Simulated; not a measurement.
Write the native input for the program that does the following.

```
Task                                : band structure
Functional                          : RPBE
Potentials or basis                 : built-in PAW
Cutoff                              : 420 eV (not typed: the program's choice for these potentials)
k mesh                              : 9 × 9 × 4
Occupations                         : fermi-dirac, width 0.05 eV
Spin                                : no spin polarisation
Path                                : [["G", "M", "K", "G", "A", "L", "H", "A"], ["L", "M"], ["K", "H"]]
Points for each segment of the path : 14
```

Crystal: TaSe2.

```xyz
3
Lattice="3.5098 0.0000 0.0000 -1.7549 3.0396 0.0000 0.0000 0.0000 6.5996" Properties=species:S:1:pos:R:3 pbc="T T T"
Ta    0.0000    0.0000    0.0000
Se    0.0000    2.0264    1.6275
Se    1.7549    1.0132    4.9721
```

The cell is a database's computed one.

These files were run (other wordings do the same):

input.yaml

```yaml
crystal:
  lattice:
    - [3.5098476785, 0.0, 0.0]
    - [-1.7549238393, 3.039617253, 0.0]
    - [0.0, 0.0, 6.59959885]
  atoms:
    - { symbol: Ta, position: [0.0, 0.0, 0.0] }
    - { symbol: Se, position: [0.3333333333, 0.6666666667, 0.24660727] }
    - { symbol: Se, position: [0.6666666667, 0.3333333333, 0.75339273] }
hamiltonian:
  xc: rpbe
  pseudopotentials: { kind: paw }
kpoints:
  mp_grid: { grid: [9, 9, 4] }
  band_path:
    path:
      - [[0.0, 0.0, 0.0], [0.5, 0.0, 0.0], [0.3333333333, 0.3333333333, 0.0], [0.0, 0.0, 0.0], [0.0, 0.0, 0.5], [0.5, 0.0, 0.5], [0.3333333333, 0.3333333333, 0.5], [0.0, 0.0, 0.5]]
      - [[0.5, 0.0, 0.5], [0.5, 0.0, 0.0]]
      - [[0.3333333333, 0.3333333333, 0.0], [0.3333333333, 0.3333333333, 0.5]]
    npoints: 14
scf:
  occupations: { method: fermi_dirac, width: 0.05 }
  n_extra_bands: 7
output:
  forces: true
  stress: true
  eigenvalues: true
  fatbands: false
```

Potentials or basis: built-in PAW.

Run with:

```sh
$ dft run input.yaml --threads 2 --pin off --max-ram 5632MiB --backend cpu --events-out ev --progress --plain --runs-dir out
```

Results of the run:

| Quantity | Value |
| --- | --- |
| Pressure | 3.5 GPa |
| Largest force | 0.397 eV/Å |
| Band gap on the k mesh | none (metal or under the smearing width) |

Caveat: spin-orbit coupling is left out, which moves the levels of the heavy elements; this functional lacks dispersion, which binds the layers, so the pressure and a relaxed spacing across them are unreliable; the PAW data sets come from PBE, with cores solved anew for the run's functional, which leaves a small shift of forces and pressure.

Wall time 4.5 s on 2 threads of Arm Neoverse V2, with other jobs on the host, peak memory 0.39 GiB.
